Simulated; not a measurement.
LaCdNi4 with basis.ecutwfc, scf.max_iter changed

All numbers are calculated (PBEsol, no spin polarisation, no spin-orbit coupling; PAW set soft_2, 420 eV, k-mesh 4×4×4), not measured. These are the settings of the reference run.

Cell:

```
cell
1.0
    -7.0640    0.0000    0.0000
     0.0000    0.0000    7.0640
     0.0000    7.0640    0.0000
Cd Ni La
4 16 4
Direct
  0.5000 0.5000 0.0000
  0.0000 0.5000 0.5000
  0.0000 0.0000 0.0000
  0.5000 0.0000 0.5000
  0.6265 0.3735 0.3735
  0.1265 0.3735 0.8735
  0.1265 0.8735 0.3735
  0.6265 0.8735 0.8735
  0.3735 0.3735 0.6265
  0.8735 0.3735 0.1265
  0.8735 0.8735 0.6265
  0.3735 0.8735 0.1265
  0.3735 0.6265 0.3735
  0.8735 0.6265 0.8735
  0.8735 0.1265 0.3735
  0.3735 0.1265 0.8735
  0.6265 0.6265 0.6265
  0.1265 0.6265 0.1265
  0.1265 0.1265 0.6265
  0.6265 0.1265 0.1265
  0.2500 0.7500 0.7500
  0.7500 0.7500 0.2500
  0.7500 0.2500 0.7500
  0.2500 0.2500 0.2500
```

The reference run of this cell is solved again as a single point with these keys changed:

| key | reference run | changed run |
| --- | --- | --- |
| basis.ecutwfc | 420 | 40 Ry/bohr |
| scf.max_iter | not typed | 100 |

Task: Does this change matter?

Result: It is refused before the calculation starts. Message: Error: YAML parse error: error: line 32 column 12: unknown unit factor `Ry/bohr`
  --> <input>:32:12
   |
30 |     - { symbol: La, position: [0.25, 0.25, 0.25] }
31 | basis:
32 |   ecutwfc: "40 Ry/bohr"
   |            ^ unknown unit factor `Ry/bohr`
33 | kpoints:
34 |   mp_grid: { grid: [4, 4, 4] }
   |
